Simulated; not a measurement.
# BAs: the cost of one run

Computed with an electronic-structure code (DFT PBE, scalar-relativistic, unless a step's input says otherwise).

**1. The structure to begin with**

It takes space group F-43m (No. 216, cubic). The conventional cell has a = 4.777 Å, b = 4.777 Å, c = 4.777 Å, α = 90.00°, β = 90.00°, γ = 90.00°. B (site symmetry -43m) has 4 As at 2.07 Å as nearest neighbours. As (site symmetry -43m) is surrounded by 4 B at 2.07 Å.

Structure file:

```
CELL_PARAMETERS angstrom
0.00000 2.38850 2.38850
2.38850 0.00000 2.38850
2.38850 2.38850 0.00000
ATOMIC_POSITIONS crystal
B 0.00000 0.00000 0.00000
As 0.75000 0.75000 0.75000
```

Atoms are numbered in the order of the input: B1, As2.

**2. After the deformation**

Space group F-43m before, R3m after.

**3. All-electron LAPW**

input.yaml reads:

```yaml
crystal:
  lattice:
    - [0.023885, 2.4004425, 2.4004425]
    - [2.4004425, 0.023885, 2.4004425]
    - [2.4004425, 2.4004425, 0.023885]
  atoms:
    - { symbol: B, position: [0.0, 0.0, 0.0] }
    - { symbol: As, position: [0.75, 0.75, 0.75] }
kpoints:
  mp_grid: { grid: [15, 15, 15] }
  band_path:
    path:
      - [0.0, 0.0, 0.0]
      - [-0.5, -0.5, -0.5]
      - [-0.5, -0.247543133, -0.752456867]
      - [-0.247543133, 0.247543133, -0.5]
      - [0.0, 0.0, -0.5]
      - [0.0, 0.0, 0.0]
      - [0.0, 0.3737715665, -0.3737715665]
      - [-0.3737715665, 0.0, -0.6262284335]
      - [-0.5, 0.0, -0.5]
    npoints: 5
scf:
  occupations: { method: fermi_dirac, width: 0.03 }
hamiltonian:
  xc: pbe
  pseudopotentials: { kind: all_electron, lapw: { basis_error: 0.00025 } }
output:
  forces: true
  stress: true
  eigenvalues: true
```

Command:

```bash
$ dft run input.yaml --threads 1 --pin off --max-ram 3072MiB --backend cpu --events-out ev --progress --plain --runs-dir out
```

Q: Estimate wall time and peak memory on 1 thread of Intel Xeon Platinum 8488C (Sapphire Rapids), shared host.

About 66 s, with a peak of 0.8 GiB.
